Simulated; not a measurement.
**TiSi under changes of volume**

One of the cells (14.684 Å³/atom); the others are scaled copies at fixed shape and fractional positions:

```
Ti Si
1.0
     3.79895    0.00000    0.00000
     0.00000    1.80670    2.13948
     0.00000   -1.80670    2.13948
Ti Si
1 1
Cartesian
  0.0000 0.0000 0.1919
  1.8995 0.0000 2.3819
```

The cell comes from a database or a generator and needn't be the stable form of this composition.

| Quantity | Value |
| --- | --- |
| Program | unnamed code |
| Functional | LDA |
| Potentials or basis | built-in PAW |
| Cutoff | 420 eV (not typed: the program's choice for these potentials) |
| k mesh | 7 × 10 × 10 |
| Occupations | fermi-dirac, width 0.05 eV |
| Spin | no spin polarisation |

```tsv
volume (Å³/atom)	energy over the lowest point (meV/atom)	pressure (GPa)	largest force (eV/Å)
13.803	0.00	0.6	0.051
14.097	1.91	-2.6	0.045
14.391	9.32	-5.4	0.039
14.684	21.68	-8.0	0.033
14.978	38.52	-10.3	0.027
15.272	59.37	-12.4	0.021
15.566	?	?	?
```

**Question.** What does the run at 15.566 Å³/atom give?

**Answer.** Energy over the lowest point 83.82 meV/atom; pressure -14.2 GPa; largest force 0.015 eV/Å.

Worked out: A Birch-Murnaghan fit of order 3 (a polynomial in V^(-2/3)) to the other rows has its minimum at 13.85 Å³/atom with B0 = V·E''(V) = 155 GPa and B' = 4.1 at fixed shape and positions, which overstates the stiffness. It gives 83.83 meV/atom at 15.566 Å³/atom, against the run's 83.82, and -dE/dV = -14.2 GPa, against -14.2.

Energies are extrapolated to zero smearing.

Caveats: the PAW data sets come from PBE, with cores solved anew for the run's functional, which leaves a small shift of forces and pressure.

Cost: 7 timed runs behind this (LDA single point; inputs of 2 atoms) took 5.5 to 7.9 s of wall time each (median 6.8 s), on 2 threads of Intel Xeon at 2.5 GHz (Skylake/Cascade Lake). Launch command: `dft run input.yaml --threads 2 --pin off --max-ram 5632MiB --backend cpu --events-out ev --progress --plain --runs-dir out`. The hosts were shared, and the program was a development build.
